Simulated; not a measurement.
**MnGa₄: how the energy converges with the cutoff**

MnGa₄, Im-3m, a = 5.544 Å. The structure is a Materials Project entry; whether it is the stable form wasn't checked. The program: PBE, PAW, cutoff varied, Γ-centred 10×10×10 mesh on 5 atoms, Gaussian smearing 0.10 eV; collinear spin, largest moment 0.6 μB. Single points at one geometry, the cutoff alone changed; ΔE is the energy at zero smearing over the run at 850 eV (runs within 0.3 meV/atom of it are left out). The run at 150 eV ended in another magnetic state and is left out. The runs up to 380 eV lie under the cutoff recommended for these PAW datasets.

```tsv
cutoff (eV)	ΔE (meV/atom)
200	8379.14
250	1322.84
300	136.95
350	8.77
380	?
420	1.64
460	0.86
```

Q: Assume ΔE falls exponentially with the cutoff, fit y = ln ΔE against x, the cutoff in eV, to the other rows, and predict the missing value.

A: y = 9.034, 7.188, 4.920, 2.171, 0.495, -0.151. Means x = 330.0, y = 3.9428; Σ(Δx)² = 49600, ΣΔxΔy = -1829; the slope is their ratio. y = 16.11 − 0.03687 x, a factor of ten per 62 eV. At 380 eV this gives ΔE = 8.16 meV/atom. The run gave 2.68, a ratio of 3.04. Between neighbouring rows the decay runs from a factor of ten per 42 eV to one per 188 eV, so one exponential is only a rough guide.

Timing: 12 of the runs behind this (PBE single point; inputs of 5 atoms) took 5.9 to 47 s of wall time each (median 18 s), on one thread of Arm Neoverse V1 or Intel Xeon 6975P-C (Granite Rapids). Launch command: `dft run input.yaml --threads 1 --pin off --max-ram 2560MiB --backend cpu --events-out ev --progress --plain --runs-dir out`. The hosts were shared, so the times are rough. The program was a development build.
